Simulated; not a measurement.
## W: the effect of functional

Crystal: W.

```
W
1.0
     0.00000    2.01638    2.01638
     2.01638    0.00000    2.01638
     2.01638    2.01638    0.00000
W
1
Direct
  0.00000 0.00000 0.00000
```

This isn't the form of W at room conditions, which is bcc.

The cell isn't the ideal one: volume scaled by 0.98.

Alike in all runs:

```yaml
Program: an electronic-structure code
Task: single point
Potentials_or_basis: all-electron LAPW, scalar-relativistic
Basis_error_allowed: 0.001 eV/atom
k_mesh: 11 × 11 × 11
Occupations: fermi-dirac, width 0.05 eV
Spin: no spin polarisation
```

| functional | cutoff | pressure (GPa) |
| --- | --- | --- |
| LDA | 258 eV (chosen from the basis error) | -12.4 |
| PBEsol | 257 eV (chosen from the basis error) | -7.2 |
| r2SCAN | 257 eV (chosen from the basis error) | ? |

Q: What does the run with functional r2SCAN give?

A: Pressure -3.8 GPa.

Wall times: LDA single point, 6.8 s; PBEsol single point, 7 s; r2SCAN single point, 8.5 s. They ran on one thread of Arm Neoverse V2. This isn't a like-for-like benchmark. The hosts were shared, and the program was a development build.
